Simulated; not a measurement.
# SnAs: a fit and a missing row

SnAs, Fm-3m, a = 5.749 Å. The structure is a COD entry; whether it is the stable form wasn't checked. The program: r2SCAN, PAW, 500 eV, Γ-centred 12×12×12 mesh on 2 atoms, Gaussian smearing 0.10 eV; no spin polarisation. Symmetry fixes shape and atoms, so the cell is only scaled; pressure is positive in compression.

```
V (Å³/atom) P (GPa)
     20.896    12.48
     21.608     8.49
     22.321     5.17
     23.033     2.36
     23.745    -0.01
     24.458        ?
     25.170    -3.64
     26.120    -5.45
```

Problem. Take V0 = 23.745 Å³/atom, count pressures from its P0 = -0.01 GPa, fit the third-order Birch–Murnaghan form to the other rows, and predict the missing pressure.

Solution. With the Eulerian strain f = ½[(V0/V)^(2/3) − 1] and y = (P − P0)/[3f(1 + 2f)^(5/2)], the form is the line y = B0 + 1.5 B0 (B0′ − 4) f. Rows (f, y): 0.04447, 75.7; 0.03245, 74.6; 0.02105, 74.0; 0.01025, 73.3; -0.01905, 70.0; -0.03079, 69.0. Means f = 0.009730, y = 72.767; Σ(Δf)² = 0.004322, ΣΔfΔy = 0.3900; the slope is their ratio. y = 71.89 + 90.25 f GPa, so B0 = 71.9 GPa and B0′ = 4 + 2 × (90.25)/(3 × 71.89) = 4.84. At V = 24.458, f = -0.00977, y = 71.01 and P = -1.99 GPa. The run gave -1.98 GPa, so the fit is 0.01 GPa too low, within the rms miss on the fitted rows (0.02 GPa).

Wall time of the runs with 2 atoms in the input, where recorded: r2SCAN cell relaxation, 8.2 s on 4 threads of Intel Xeon Platinum 8375C (Ice Lake); r2SCAN single point (7 runs), 18 to 25 s each on one thread of AMD EPYC (Zen 3). Each time covers all that its run computed. The hosts were shared, so the times are rough. The program was a development build.
